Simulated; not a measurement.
K$_{3}$BrO (Pm-3m)

Theory: DFT PBE, scalar-relativistic, plane waves, PAW.

Settings: cutoff 420 eV, Γ-centred mesh 6×6×6 on the computed 5-atom cell, Gaussian smearing of 0.02 eV; no spin polarisation.

The structure is relaxed at this level of theory with its symmetry kept. Whether it is the stable form of this composition wasn't checked.

```
K Br O
1.0
     5.27324    0.00000    0.00000
     0.00000    5.27324    0.00000
     0.00000    0.00000    5.27324
K Br O
3 1 1
Direct
  0.00000 0.00000 0.50000
  0.00000 0.50000 0.00000
  0.50000 0.00000 0.00000
  0.50000 0.50000 0.50000
  0.00000 0.00000 0.00000
```

```
Space group                                                                                                                                 : Pm-3m (No. 221)
Volume per atom                                                                                                                             : 29.33 Å³
Formation energy from the elements' standard states (Br, Hg as crystals; uncorrected)                                                       : -1.332 eV/atom
Kohn–Sham band gap                                                                                                                          : 0.90 eV, direct at Γ
Löwdin character of the top 1 eV of the valence band                                                                                        : O 2p 89 %, unprojected 4 %
Löwdin character of the lowest 1 eV of the conduction band                                                                                  : K 4s 69 %, Br 4s 8 %, unprojected 8 %
Electron masses at the edge by Cartesian direction of the standard setting (m_e; degenerate bands sorted by energy; no spin-orbit coupling) : x: 0.36; y: 0.36; z: 0.36
Hole masses at the edge by Cartesian direction of the standard setting (m_e; degenerate bands sorted by energy; no spin-orbit coupling)     : x: 4.9, 0.51, 4.9; y: 4.9, 0.51, 4.9; z: 4.9, 0.51, 4.9
Bulk modulus                                                                                                                                : 19.3 GPa
Its pressure derivative                                                                                                                     : 4.5
Electronic dielectric constant xx, yy, zz of the standard setting (independent particles)                                                   : 3.2, 3.2, 3.2
Bader charges (e)                                                                                                                           : K (3 in the cell) 0.78, Br (1 in the cell) -0.86, O (1 in the cell) -1.48
```

Run times: 15 of the runs behind this took 3.4 to 62 s of wall time each (median 4.4 s), on one thread (processor not recorded). For example: PBE single point (8 runs), 3.4 to 33 s each; PBE cell relaxation, 25 s. The times give a sense of scale, and aren't a controlled comparison. The program was a development build.
